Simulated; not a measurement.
# YNi2P2 (I4/mmm): a series of runs

One crystal, YNi2P2, is run at these levels: PBE+U; tasks: single point.

Everything below comes from runs of the program. Logs are shortened: lines on timing, memory, paths and dates and some standing lists are left out, and cuts for length are marked.

## 1. The structure

It takes space group I4/mmm (No. 139, tetragonal). Conventional cell: a = 3.859 Å, b = 3.859 Å, c = 9.332 Å, α = 90.00°, β = 90.00°, γ = 90.00°. Y (site symmetry 4/mmm) has 8 P at 2.97 Å and 8 Ni at 3.03 Å as nearest neighbours. Ni (site symmetry -4m2) is surrounded by 4 P at 2.25 Å. P (site symmetry 4mm) has 4 Ni at 2.25 Å and 1 P at 2.33 Å as nearest neighbours.

## 2. Single point, PBE+U, collinear spin, ferromagnetic start

input.yaml

```yaml
crystal:
  lattice:
    - [-1.9295, 1.9295, 4.666]
    - [1.9295, -1.9295, 4.666]
    - [1.9295, 1.9295, -4.666]
  atoms:
    - { symbol: "Y", position: [0.0, 0.0, 0.0] }
    - { symbol: Ni, position: [0.25, 0.75, 0.5], spin: 1.0 }
    - { symbol: Ni, position: [0.75, 0.25, 0.5], spin: 1.0 }
    - { symbol: P, position: [0.625, 0.625, 0.0] }
    - { symbol: P, position: [0.375, 0.375, 0.0] }
hamiltonian:
  xc: pbe
  pseudopotentials: { kind: paw }
  hubbard:
    sites:
      - { species: Ni, l: d, u_eff: 2.0 }
      - { species: "Y", l: d, u_eff: 2.0 }
magnetization:
  spin_polarized: true
kpoints:
  mp_grid: { grid: [7, 7, 7] }
scf:
  occupations: { method: fermi_dirac, width: 0.05 }
output:
  forces: true
  stress: true
  eigenvalues: true
  write_density: true
  write_potential: true
  elf: true
  volumetric_format: npy
```

Potentials or basis: built-in PAW.

Launch:

```bash
> dft run input.yaml --threads 2 --pin off --max-ram 5632MiB --backend cpu --events-out ev --progress --plain --runs-dir out
```

The program printed:

```text
Warning: RAYON_NUM_THREADS=2 ignored (pool sized by the plan → 2); use --threads N
Y: projections on atomic orbitals take those of the free atom [Ar 3d10] 4s2 4p6 4d1 5s2, of charge +0.00 (hamiltonian.pseudopotentials.projection_atoms); the dataset's partial waves leave at most 3.7e-6 of an orbital's norm unspanned inside its sphere
Ni: projections on atomic orbitals take those of the free atom [Ne] 3s2 3p6 3d8 4s2, of charge +0.00 (hamiltonian.pseudopotentials.projection_atoms); the dataset's partial waves leave at most 1.6e-6 of an orbital's norm unspanned inside its sphere
P: projections on atomic orbitals take those of the free atom [Ne] 3s2 3p3, of charge +0.00 (hamiltonian.pseudopotentials.projection_atoms); the dataset's partial waves leave at most 1.0e-7 of an orbital's norm unspanned inside its sphere
Engine: dft, x86_64-unknown-linux-gnu
Pseudopotentials: kind: paw
Pseudopotential: Y, paw, valence charge 11, recommended cutoff 420 eV (normal), Y.paw
Pseudopotential: Ni, paw, valence charge 18, recommended cutoff 420 eV (normal), Ni.paw
Pseudopotential: P, paw, valence charge 5, recommended cutoff 420 eV (normal), P.paw
Functional definition: PBE
  parameter kappa = 0.804
  parameter beta = 0.06672455060314922
  exchange = pbe_x(kappa = kappa, mu = beta*pi^2/3)
  correlation = pbe_c(beta = beta)
Crystal: 5 atoms, lattice volume = 69.486 Å³
Basis set: ecut = 420 eV, 1355 PW (Γ), exchange–correlation on 80×80×80 points (8 copies of the dense FFT grid, shifted against one another)
Bands: 36, of which v1, the nominal top of the filled ones, is band 29 counted from 1 (28 counted from 0)
Symmetry: 16 space group operations
Space group: I4/mmm (ITA 139), of the structure as read, at distance tolerance 4.1e-5 Å
Magnetic group: BNS 139.531 (UNI 1191), of the structure as read, at distance tolerance 4.1e-5 Å
k-points: 40 of 343
Non-local potential: Y, projectors of the file, l = 0: 3, l = 1: 2, l = 2: 2, l = 3: 1
Non-local potential: Ni, projectors of the file, l = 0: 3, l = 1: 2, l = 2: 3, l = 3: 1
Non-local potential: P, projectors of the file, l = 0: 2, l = 1: 2, l = 2: 2
PAW form: soft (Blöchl's): semilocal exchange-correlation on the pseudo side does not see the compensation charge
PAW one-centre angular grid: Y, 590 points (default); XC on 64 Gauss nodes
PAW one-centre angular grid: Ni, 590 points (default); XC on 64 Gauss nodes
PAW one-centre angular grid: P, 110 points (default); XC on 64 Gauss nodes
Initial density: superposition of atomic densities (chi_scale 0.1, normalization cell, long waves kept (reshape's long-wave potential 0.00 eV rms))
Starting moments: Σ|m| = 2 μB on 2 of 5 sites
Initial wavefunctions: pseudopotential atomic-orbital guess
Functional: x = pbe(κ = 0.804, μ = 0.2195149727645171), c = pbe(β = 0.06672455060314922)
iter 1 solved again at ethr=1.10e-3 eV; its pass at ethr=3.10e-3 eV (dr2=6.27e-1 eV) is discarded
SCF iter   1: F=—  HF=-17040.250742 eV  |F-HF|=—  |Δ(HF+E_count)|=         —  Δρ=5.22e-2 (↑4.98e-2 ↓5.22e-2)  dr2=6.17e-1  dr2_m=1.53e0  M=0.418 μB ∫|m|=0.794 μB  β_m=0.30  ethr=1.10e-3  ⟨swp⟩=1.0  Hψ=14983  notcnv=0
preconditioner: auto → Kerker (q_TF=auto, 2.640 Å⁻¹)  [metal: Δε(μ)=0.025 eV  Ē_g=10.684 eV  σ=0.050 eV  W_gap=0.12  n_scr=22 (ndim 8)  ℏωp=27.8 eV  f_vac=0.000  D(μ)=1.88/eV (n_scr^D=10)]
spin=Collinear: Kerker preconditioning applied to the charge; magnetization (m = ρ↑ − ρ↓) channel mixes plain (no charge-response kernel on spin).
SCF iter   2: F=—  HF=-17040.591124 eV  |F-HF|=—  |Δ(HF+E_count)|=   3.40e-1  Δρ=4.78e-2 (↑3.60e-2 ↓4.78e-2)  dr2=5.74e-1  dr2_m=1.04e0  M=0.321 μB ∫|m|=0.641 μB  β_m=0.30  ethr=1.08e-3  ⟨swp⟩=2.0  Hψ=3381  notcnv=0
SCF iter   3: F=—  HF=-17040.774601 eV  |F-HF|=—  |Δ(HF+E_count)|=   1.83e-1  Δρ=3.63e-2 (↑3.05e-2 ↓3.63e-2)  dr2=3.26e-1  dr2_m=6.60e-1  M=0.265 μB ∫|m|=0.541 μB  β_m=0.30  ethr=1.01e-3  ⟨swp⟩=2.1  Hψ=3630  notcnv=0  defer=44
SCF iter   4: F=—  HF=-17040.814248 eV  |F-HF|=—  |Δ(HF+E_count)|=   3.96e-2  Δρ=2.90e-2 (↑2.90e-2 ↓2.22e-2)  dr2=2.10e-2  dr2_m=4.13e-1  M=0.221 μB ∫|m|=0.469 μB  β_m=0.30  ethr=5.72e-4  ⟨swp⟩=3.0  Hψ=5009  notcnv=0  defer=58
SCF iter   5: F=—  HF=-17040.878546 eV  |F-HF|=—  |Δ(HF+E_count)|=   6.43e-2  Δρ=2.17e-2 (↑2.17e-2 ↓2.08e-2)  dr2=3.16e-3  dr2_m=2.86e-1  M=0.167 μB ∫|m|=0.386 μB  β_m=0.30  ethr=3.68e-5  ⟨swp⟩=2.0  Hψ=4591  notcnv=0  defer=136
SCF iter   6: F=—  HF=-17040.927658 eV  |F-HF|=—  |Δ(HF+E_count)|=   4.91e-2  Δρ=1.82e-2 (↑1.82e-2 ↓1.64e-2)  dr2=2.11e-3  dr2_m=1.90e-1  M=0.130 μB ∫|m|=0.325 μB  β_m=0.30  ethr=5.54e-6  ⟨swp⟩=2.0  Hψ=5541  notcnv=0  defer=137
[... 12 lines left out ...]
SCF iter  16: F=-17040.987166 eV  HF=-17040.987166 eV  |F-HF|=5.37e-9  |Δ(HF+E_count)|=   2.28e-9  Δρ=3.56e-6 (↑3.56e-6 ↓1.44e-6)  dr2=5.38e-9  dr2_m=2.19e-9  M=0.000 μB ∫|m|=0.000 μB  β_m=0.92  ethr=1.75e-10  ⟨swp⟩=10.8  Hψ=20422  notcnv=0
iter 17 did not close the SCF: its close was put off for a magnetic moment that had not settled (scf_convergence_deferred on its scf_iter line)
SCF iter  17: F=-17040.987166 eV  HF=-17040.987166 eV  |F-HF|=1.37e-8  |Δ(HF+E_count)|=   9.88e-9  Δρ=3.08e-6 (↑3.08e-6 ↓2.78e-6)  dr2=1.63e-8  dr2_m=1.43e-10  M=0.000 μB ∫|m|=0.000 μB  β_m=0.92  ethr=9.44e-12  ⟨swp⟩=4.9  Hψ=14944  notcnv=0
SCF iter  18: F=-17040.987166 eV  HF=-17040.987166 eV  |F-HF|=7.28e-12  |Δ(HF+E_count)|=  9.39e-10  Δρ=1.01e-7 (↑1.01e-7 ↓6.79e-8)  dr2=5.87e-12  dr2_m=3.24e-12  M=-0.000 μB ∫|m|=0.000 μB  ethr=9.44e-12  ⟨swp⟩=5.0  Hψ=15001  notcnv=0
SCF 1 converged in 18 iterations: F = -17040.987166 eV  dr2 = 5.87e-12
WARN: the starting moments were not kept: the SCF closed with an absolute magnetisation of 4.6e-6 μB, where they sum to 2 μB in size (2 sites). That is at most 0.1 of that sum. Measured as dr2_m measures the in/out step, that magnetisation stands 2.2e-12 eV from none, at or under the dr2_threshold of 1.0e-7 eV: it is no larger than a step whose dr2_m would equal this threshold. The system may hold no moment; this SCF shows only that its start led to no more than that. To try another start: raise the starting moments (crystal.atoms[].spin, magnetization.per_species, magnetization.initial_magnetization, or on a non-collinear deck that types none of these the spinor_matrix: blocks that start its atoms; where the total moment is fixed, keep their sum and leave initial_magnetization as it is; typed ones take the place of any that the run laid by itself, positive ones on a crystal's lanthanoids without a Hubbard term where scf.initial_density.shell_occupations: [] is typed) or, if the notice of its spin-set hold's release reads "site moments contracting" or "site moments show no strong build", lengthen the hold (scf.mixing.spin_hold: { on: { confirm: 4 } }). Each may lead to a state that holds a moment. A second SCF, from the converged charge density, with the starting moments and any scf.initial_density.shell_occupations laid on it anew, would have followed, and was not run: the deck does not ask for one (magnetization.retry_lost_moments is false, the default). To let it run, set magnetization.retry_lost_moments: true and run the deck again, where that key's refused combinations let it; where memory then withholds it, that run's warning says so.
SCF converged after 18 iterations
Magnetization: -0.0000 μB (28.5000 up, 28.5000 down)
Absolute magnetization: 0.0000 μB (∫|ρ↑−ρ↓|, with the PAW one-centre terms)
Spin contamination: 0.0000 ħ² per cell (⟨S²⟩ above its minimum at these occupations)
Per-site moments (μB) at R_I (Å): [(-9.222037115745702e-7, 1.2241359028125463), (4.462945778887614e-7, 0.9300656170148024), (4.462945778609285e-7, 0.9300656170148024), (4.3357833838332783e-7, 0.9300656170148024), (4.335783383082284e-7, 0.9300656170148024)]
Free energy (F): -17040.987166 eV
Harris-Foulkes:  -17040.987166 eV  (|F-HF|=7.28e-12)
Internal energy: -17040.977896 eV  (E = F + TS)
E sigma→0 (E₀):  -17040.982531 eV
Entropy (-TS):   -0.009269 eV (-1.854 meV/atom)
Fermi energy:    15.541849 eV
--- Per-component energies (eV) ---
  E_band       = -655.119545
  E_kinetic    = 1029.889932
  E_local      = -9921.454536  (includes V_loc(G=0)·N_el)
  E_nonlocal   = 1397.529414
  E_hartree    = 4269.624202
  E_xc         = -473.271128
  E_vxc        = -549.330717  (∫ρ·V_xc dr)
  E_hubbard    = 3.534302  (on-site DFT+U / exact-exchange correction)
  E_vhub       = -13.186730  (the Hubbard potential's part of the band-sum identity)
  E_paw        = -7233.785602  (= ΣΔE_a)
  E_vpaw       = -1137.816308  (= ΣTr[D̂ρ^β])
  E_aug_tail   = 0.001050  (compensation charges beyond the density's cutoff)
  E_ewald      = -6113.045530
  E_smearing   = -0.009269  (= −TS)
  E_closure    = 0.000000  (closes the sum)
  Σ components = -17040.987166   (vs F -17040.987166, Δ=0.00e0)
--- Forces (eV/Å), atoms counted from 1 ---
  atom   1  Y     -0.00000000     0.00000000    -0.00000000
  atom   2  Ni     0.00000000    -0.00000000     0.00000000
  atom   3  Ni     0.00000000    -0.00000000     0.00000000
  atom   4  P      0.00000000    -0.00000000    -0.37369755
  atom   5  P      0.00000000     0.00000000     0.37369755
  max |Σ_I F_I| component: 5.55e-17 eV/Å
--- Stress (GPa, compression-positive) ---
        5.846686       0.000000       0.000000
        0.000000       5.846686       0.000000
        0.000000      -0.000000       4.498290
  P = ⅓ Tr σ = 5.3972 GPa (53.972 kbar)
--- Band table (eV; the first three rows and the last of 80) ---
  k-point 0 ↑: bands = ["-87.3596", "-87.3551", "-47.8520", "-47.8430", "-47.7921", "-47.7921", "-47.7515", "-47.7515", "-27.4530", "-7.5091", "-7.4577", "-7.4577", "1.4134", "5.3695", "7.8551", "10.6053", "10.6053", "11.6302", "11.6933", "11.6973", "11.6973", "13.0062", "13.0585", "13.6141", "13.6141", "13.6494", "14.2789", "14.5690", "15.6681", "15.6681", "18.2822", "18.6579", "18.9517", "19.2535", "19.4493", "20.8133"]
  k-point 1 ↑: bands = ["-87.3590", "-87.3549", "-47.8509", "-47.8439", "-47.7930", "-47.7838", "-47.7601", "-47.7508", "-27.4499", "-7.5032", "-7.5005", "-7.4869", "1.7407", "5.3151", "8.1061", "9.9969", "10.6191", "10.9381", "11.6493", "11.7948", "12.0743", "12.9434", "12.9993", "13.3792", "13.4293", "13.4838", "14.1518", "14.5010", "14.8871", "16.9039", "18.5633", "18.5884", "19.3817", "20.1927", "20.3793", "20.6677"]
  k-point 2 ↑: bands = ["-87.3580", "-87.3547", "-47.8487", "-47.8459", "-47.7951", "-47.7790", "-47.7651", "-47.7492", "-27.4413", "-7.5812", "-7.5538", "-7.4831", "2.4192", "5.2458", "8.2422", "9.7016", "9.7742", "10.6706", "11.7751", "11.9810", "12.3215", "12.6089", "12.7699", "13.1569", "13.2503", "13.2780", "13.7917", "14.5985", "14.6076", "18.2144", "18.5452", "18.8974", "18.9855", "19.2231", "19.6039", "20.8174"]
  k-point 39 ↓: bands = ["-87.3600", "-87.3539", "-47.8516", "-47.8440", "-47.7906", "-47.7905", "-47.7536", "-47.7535", "-27.4485", "-7.5352", "-7.4997", "-7.4525", "2.5724", "3.4728", "9.2059", "10.6217", "10.7294", "10.8620", "10.9962", "11.7363", "11.7916", "12.4898", "13.2967", "13.5611", "13.6701", "14.4022", "14.7373", "16.0534", "16.4352", "17.4602", "17.4968", "17.7301", "17.8554", "18.4672", "19.0363", "19.2049"]
Occupation matrices written to <dir>
```

It took 8.5 s on 2 threads of Intel Xeon 6975P-C (Granite Rapids), shared host; peak memory 0.63 GiB.

Results:

```yaml
Free_energy: -17040.9872 eV
Pressure: 5.4 GPa
Largest_force: 0.374 eV/Å
Band_gap_on_the_k_mesh: none (metal or under the smearing width)
Net_moment: 0.00 μB per cell
Absolute_moment: 0.00 μB per cell
```

Forces in eV/Å, atoms in the order of the input:
```
Y    0.000  0.000  0.000
Ni   0.000  0.000  0.000
Ni   0.000  0.000  0.000
P    0.000  0.000 -0.374
P    0.000  0.000  0.374
```

Eigenvalues of the final occupation matrices:
| site | spin | trace | eigenvalues |
| --- | --- | --- | --- |
| site 1 | 1 | 1.13 | 0.18 0.21 0.23 0.25 0.25 |
| site 1 | 2 | 1.13 | 0.18 0.21 0.23 0.25 0.25 |
| site 2 | 1 | 4.50 | 0.88 0.88 0.88 0.91 0.94 |
| site 2 | 2 | 4.50 | 0.88 0.88 0.88 0.91 0.94 |
| site 3 | 1 | 4.50 | 0.88 0.88 0.88 0.91 0.94 |
| site 3 | 2 | 4.50 | 0.88 0.88 0.88 0.91 0.94 |

Caveat: the magnetic or orbital state may not be the lowest; the cell's inner coordinates are idealised or old, which leaves forces on the atoms; the U is typed as a test and isn't derived for this compound; the starting moments weren't kept.

## 3. Single point, PBE+U, collinear spin, ferromagnetic start

Edit input.yaml of step 2 so:

```diff
@@ -16,4 +16,4 @@
     sites:
-      - { species: Ni, l: d, u_eff: 2.0 }
-      - { species: "Y", l: d, u_eff: 2.0 }
+      - { species: Ni, l: d, u_eff: 3.0 }
+      - { species: "Y", l: d, u_eff: 3.0 }
 magnetization:
```

Potentials or basis: built-in PAW.

Launch:

```bash
> dft run input.yaml --threads 2 --pin off --max-ram 5632MiB --backend cpu --events-out ev --progress --plain --runs-dir out
```

The program printed:

```text
Warning: RAYON_NUM_THREADS=2 ignored (pool sized by the plan → 2); use --threads N
Y: projections on atomic orbitals take those of the free atom [Ar 3d10] 4s2 4p6 4d1 5s2, of charge +0.00 (hamiltonian.pseudopotentials.projection_atoms); the dataset's partial waves leave at most 3.7e-6 of an orbital's norm unspanned inside its sphere
Ni: projections on atomic orbitals take those of the free atom [Ne] 3s2 3p6 3d8 4s2, of charge +0.00 (hamiltonian.pseudopotentials.projection_atoms); the dataset's partial waves leave at most 1.6e-6 of an orbital's norm unspanned inside its sphere
P: projections on atomic orbitals take those of the free atom [Ne] 3s2 3p3, of charge +0.00 (hamiltonian.pseudopotentials.projection_atoms); the dataset's partial waves leave at most 1.0e-7 of an orbital's norm unspanned inside its sphere
Engine: dft, x86_64-unknown-linux-gnu
Pseudopotentials: kind: paw
Pseudopotential: Y, paw, valence charge 11, recommended cutoff 420 eV (normal), Y.paw
Pseudopotential: Ni, paw, valence charge 18, recommended cutoff 420 eV (normal), Ni.paw
Pseudopotential: P, paw, valence charge 5, recommended cutoff 420 eV (normal), P.paw
Functional definition: PBE
  parameter kappa = 0.804
  parameter beta = 0.06672455060314922
  exchange = pbe_x(kappa = kappa, mu = beta*pi^2/3)
[... 76 lines left out ...]
  Σ components = -17039.246791   (vs F -17039.246791, Δ=0.00e0)
--- Forces (eV/Å), atoms counted from 1 ---
  atom   1  Y     -0.00000000     0.00000000     0.00000000
  atom   2  Ni     0.00000000     0.00000000     0.00000000
  atom   3  Ni     0.00000000     0.00000000     0.00000000
  atom   4  P     -0.00000000     0.00000000    -0.42219292
  atom   5  P      0.00000000     0.00000000     0.42219292
  max |Σ_I F_I| component: 5.55e-17 eV/Å
--- Stress (GPa, compression-positive) ---
        7.283352       0.000000       0.000000
        0.000000       7.283352      -0.000000
        0.000000       0.000000       5.259090
  P = ⅓ Tr σ = 6.6086 GPa (66.086 kbar)
--- Band table (eV; the first three rows and the last of 80) ---
  k-point 0 ↑: bands = ["-87.0042", "-87.0008", "-47.5062", "-47.4967", "-47.4472", "-47.4472", "-47.4065", "-47.4065", "-27.6959", "-7.7302", "-7.6867", "-7.6867", "1.4485", "5.3867", "7.9146", "10.5397", "10.5397", "11.4693", "11.6152", "11.7409", "11.7409", "12.9000", "12.9339", "13.5750", "13.5849", "13.5849", "14.1507", "14.7632", "15.6391", "15.6391", "18.4282", "18.6393", "19.0332", "19.3107", "19.6142", "20.8770"]
  k-point 1 ↑: bands = ["-87.0036", "-87.0002", "-47.5050", "-47.4977", "-47.4482", "-47.4389", "-47.4151", "-47.4058", "-27.6933", "-7.7305", "-7.7219", "-7.7146", "1.7747", "5.3462", "8.1642", "9.9497", "10.5731", "10.9947", "11.5840", "11.6356", "12.0919", "12.8322", "12.8805", "13.2849", "13.3542", "13.4493", "14.2081", "14.4132", "14.8867", "16.9820", "18.6447", "18.6672", "19.5331", "20.2692", "20.4411", "20.6947"]
  k-point 2 ↑: bands = ["-87.0029", "-86.9990", "-47.5025", "-47.4999", "-47.4504", "-47.4341", "-47.4201", "-47.4041", "-27.6847", "-7.8063", "-7.7796", "-7.7053", "2.4683", "5.2902", "8.2887", "9.7577", "9.7610", "10.6549", "11.7010", "11.8407", "12.3419", "12.5015", "12.6370", "13.0626", "13.1843", "13.2055", "13.7640", "14.5161", "14.5853", "18.2835", "18.6488", "18.9693", "19.1025", "19.2471", "19.7530", "20.8849"]
  k-point 39 ↓: bands = ["-87.0051", "-86.9986", "-47.5059", "-47.4981", "-47.4460", "-47.4459", "-47.4086", "-47.4084", "-27.6904", "-7.7541", "-7.7265", "-7.6813", "2.6048", "3.5357", "9.1705", "10.6411", "10.6784", "10.8005", "11.0071", "11.5760", "11.6719", "12.4333", "13.2394", "13.4773", "13.5719", "14.3044", "14.7522", "16.1570", "16.4566", "17.4998", "17.5259", "17.8739", "17.9966", "18.4895", "19.1403", "19.3186"]
Occupation matrices written to <dir>
```

rho_z.tsv:

```text
# z_ang	rho[e/angstrom^3]	rho_spin[e/angstrom^3]
# format = dft-planar-average/11
# lattice	-1.929500000	1.929500000	4.666000000
# lattice	1.929500000	-1.929500000	4.666000000
# lattice	1.929500000	1.929500000	-4.666000000
# sites	5
# site	39	0.000000000	0.000000000	0.000000000
# site	28	1.929500000	0.000000000	2.333000000
# site	28	0.000000000	1.929500000	2.333000000
# site	15	0.000000000	0.000000000	5.832500000
# site	15	0.000000000	0.000000000	3.499500000
0.000000	5.513707e-1	1.877650e-8
0.135133	5.505292e-1	1.680518e-8
0.270266	5.477711e-1	1.123942e-8
0.405399	5.425264e-1	3.008381e-9
0.540532	5.341465e-1	-6.670638e-9
0.675665	5.221728e-1	-1.663259e-8
[... 32 lines left out ...]
5.135055	5.477711e-1	1.123942e-8
5.270188	5.505292e-1	1.680518e-8
```

It took 9.2 s on 2 threads of Intel Xeon 6975P-C (Granite Rapids), shared host; peak memory 0.63 GiB.

What came out:

* Free energy: -17039.2468 eV
* Pressure: 6.6 GPa
* Largest force: 0.422 eV/Å
* Band gap on the k mesh: none (metal or under the smearing width)
* Net moment: 0.00 μB per cell
* Absolute moment: 0.00 μB per cell

Forces in eV/Å, atoms in the order of the input:
```
Y    0.000  0.000  0.000
Ni   0.000  0.000  0.000
Ni   0.000  0.000  0.000
P    0.000  0.000 -0.422
P    0.000  0.000  0.422
```

Stress tensor (GPa, compression positive):
```
7.28 0.00 0.00
0.00 7.28 0.00
0.00 0.00 5.26
```

Eigenvalues of the final occupation matrices:
| site | spin | trace | eigenvalues |
| --- | --- | --- | --- |
| site 1 | 1 | 1.08 | 0.17 0.21 0.22 0.25 0.25 |
| site 1 | 2 | 1.08 | 0.17 0.21 0.22 0.25 0.25 |
| site 2 | 1 | 4.52 | 0.89 0.89 0.89 0.92 0.94 |
| site 2 | 2 | 4.52 | 0.89 0.89 0.89 0.92 0.94 |
| site 3 | 1 | 4.52 | 0.89 0.89 0.89 0.92 0.94 |
| site 3 | 2 | 4.52 | 0.89 0.89 0.89 0.92 0.94 |

Caveat: the magnetic or orbital state may not be the lowest; the cell's inner coordinates are idealised or old, which leaves forces on the atoms; the U is typed as a test and isn't derived for this compound; the starting moments weren't kept. The state reached can hang on the start; a lower one may exist.
